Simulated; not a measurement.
The cell below derives from a database structure.

Input and command of a plane-wave DFT calculation:

```yaml
crystal:
  lattice:
    - [3.6500380467, 0.0452218829, 0.0194361582]
    - [-1.785855719, 3.050942931, -0.0529655144]
    - [0.095174314, -0.2445338907, 17.591172817]
  atoms:
    - { symbol: Ga, position: [0.3418961506, 0.6832926221, 0.1806610478] }
    - { symbol: Ga, position: [0.663803972, 0.3331537131, 0.6811686018] }
    - { symbol: Ga, position: [0.3276450775, 0.6458969112, 0.3210939796] }
    - { symbol: Ga, position: [0.6643067328, 0.331885747, 0.8179088043] }
    - { symbol: S, position: [0.323229142, 0.6671445671, 0.6230778326] }
    - { symbol: S, position: [0.6722875724, 0.3321012843, 0.1163382614] }
    - { symbol: S, position: [0.3264788681, 0.6720213938, 0.8767460897] }
    - { symbol: S, position: [0.6803524847, 0.3345037614, 0.3830053828] }
basis:
  ecutwfc: 420
kpoints:
  mp_grid: { grid: [6, 6, 1] }
hamiltonian:
  xc: pbe
scf:
  occupations: { method: gaussian, width: 0.1 }
  lower_state_search: "off"
output:
  forces: true
  stress: true
  eigenvalues: true
relax:
  adjacent_minimum: "off"
  f_tol: 0.025
  max_steps: 60
  cell: { stress_tol: 0.25 }
```

```bash
dft run input.yaml --threads 1 --pin off --max-ram 2560MiB --backend cpu --events-out ev --progress --plain --runs-dir out
```

Processor: Intel(R) Xeon(R) Platinum 8259CL CPU @ 2.50GHz (Skylake/Cascade Lake), 1 thread, on a host shared with other jobs.

**Question.** How long does it run, and how much memory does it take?

**Answer.** About 2.1 min, peak memory 0.52 GiB. It solves 46 bands at 20 k points (after reduction by symmetry) with about 3915 plane waves (on the last cell), in 33 SCF iterations over 5 ionic steps.
